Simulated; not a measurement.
# BiPd: how the free axis answers a strain

BiPd, P6_3/mmc, a = 4.255 Å, c = 5.643 Å. The structure is a COD entry; whether it is the stable form wasn't checked. The program: PBEsol, PAW, 420 eV, Γ-centred 12×12×10 mesh on 4 atoms, Gaussian smearing 0.10 eV; no spin polarisation. Series: uniaxial strain along c, with a, b and atoms relaxed; x is the strain in per cent. y is the change of a in per cent of 4.255 Å.

```tsv
x (%)	y (%)
-4.5	?
-3.0	1.20
-1.5	0.59
0.0	0.00
1.5	-0.60
3.0	-1.15
4.5	-1.68
```

Q: Fit y = c1 x + c2 x² to the other rows, say what c1 measures, and predict the missing y.

A: Least squares on the rows shown. y = −0.3910 x + 0.003492 x². So −c1 = 0.391 is Poisson's ratio for this pair of axes. At x = -4.5 the fit asked for gives 1.83 %. The run gave 1.79 %, so the fit is 0.04 % too high, 1.2 % of the span of the series, against an rms of 0.01 % on the fitted rows. The row lies outside the fitted range. With a term in x³ added, a fit to the same known rows predicts 1.78 %, so most of the miss is curvature that the known rows already hold.

Spin–orbit coupling is left out, which can shift energies with elements as heavy as these.

Wall time of the runs with 4 atoms in the input, where recorded: PBEsol single point, 20 s on one thread of Arm Neoverse V1; PBEsol cell relaxation (6 runs), 2.5 to 3.3 min each on one thread of Intel Xeon Platinum 8259CL (Skylake/Cascade Lake). The times give a sense of scale, and aren't a controlled comparison. The hosts were shared, and the program was a development build.
